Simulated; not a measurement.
Non-collinear states of MnAu (Pm-3m)

The source of the geometry is a structure from the Materials Project, repeated to hold the magnetic orders; atoms and cell stay fixed.

Settings: PBE, 8×8×4 k mesh, Fermi–Dirac smearing of 0.03 eV. PAW means the program on its default frozen-core files. Site moments are integrated in spheres about the atoms.

The reference run was typed so:

```yaml
crystal:
  lattice:
    - [3.20775807, 0.0, 0.0]
    - [0.0, 3.20775807, 0.0]
    - [0.0, 0.0, 6.41551614]
  atoms:
    - { symbol: Mn, position: [0.5, 0.5, 0.25], spin: 3.9, spin_axis: [0.0, 0.0, 1.0] }
    - { symbol: Mn, position: [0.5, 0.5, 0.75], spin: 3.9, spin_axis: [0.0, 0.0, 1.0] }
    - { symbol: Au, position: [0.0, 0.0, 0.0] }
    - { symbol: Au, position: [0.0, 0.0, 0.5] }
magnetization:
  noncollinear: true
kpoints:
  mp_grid: { grid: [8, 8, 4] }
scf:
  occupations: { method: fermi_dirac, width: 0.03 }
  lower_state_search: "off"
hamiltonian:
  xc: pbe
  pseudopotentials: { kind: paw }
output:
  eigenvalues: false
  write_density: true
  write_potential: true
  elf: true
  volumetric_format: npy
```

Command: `dft run input.yaml --threads 2 --pin off --max-ram 6144MiB --backend cpu --events-out ev --progress --plain --runs-dir out`

The input for «start Mn1↑ Mn2↓ on spinors» by PAW differs from it in these lines, output keys apart:

```diff
-    - { symbol: Mn, position: [0.5, 0.5, 0.75], spin: 3.9, spin_axis: [0.0, 0.0, 1.0] }
+    - { symbol: Mn, position: [0.5, 0.5, 0.75], spin: 3.9, spin_axis: [0.0, 0.0, -1.0] }
```

The runs use spinors without spin–orbit coupling. In the held states a penalty keeps the direction of every atom that starts with a moment, the untilted ones along z, with sizes free, and the energy is taken at the target. Energies count from the run that starts parallel.

| state | ΔF PAW (meV/atom) | largest moment, PAW (μB) | size of M, PAW (μB/cell) | directions kept |
| --- | --- | --- | --- | --- |
| parallel moments on spinors | 0.0 | 3.90 | 8.11 | yes |
| Mn2 tilted by 45° from z and held | -9.0 | 3.90 | 7.51 | yes |
| Mn2 tilted by 90° from z and held | -27.4 | 3.92 | 5.80 | yes |
| Mn2 tilted by 135° from z and held | -44.0 | 3.93 | 3.14 | yes |
| start Mn1↑ Mn2↓ on spinors | -52.5 | 3.93 | 0.00 | yes |

Task: Fit ΔF(θ) = A(1 − cos θ) + B sin²θ to the PAW points, the reversed state at 180° included. How well does a Heisenberg model do?

Result: A = -25.9 and B = -1.4 meV/atom, with a worst miss of 1.0 meV/atom. B is small beside A, so bilinear exchange describes the turn well.

For the state «Mn2 tilted by 90° from z and held», by PAW: Site moments (μB): Mn1 (0.00, 0.00, 3.92); Mn2 (3.92, 0.00, 0.00); Au3 (0.04, 0.00, 0.04); Au4 (0.04, 0.00, 0.04). Cell moment 5.80 μB.

The runs typed with the search for lower states off end where their start leads. Spin–orbit coupling is left out although heavy atoms are present. The magnetic state is the one that this cell and start allow. It needn't be the compound's measured order, which may need a larger cell or be absent.

Cost: 5 timed runs behind this (inputs of 4 atoms) needed 29 to 46 s of wall time each (median 31 s), on 2 threads of Intel Xeon Platinum 8488C (Sapphire Rapids). The hosts were shared with other jobs. The program was a development build.
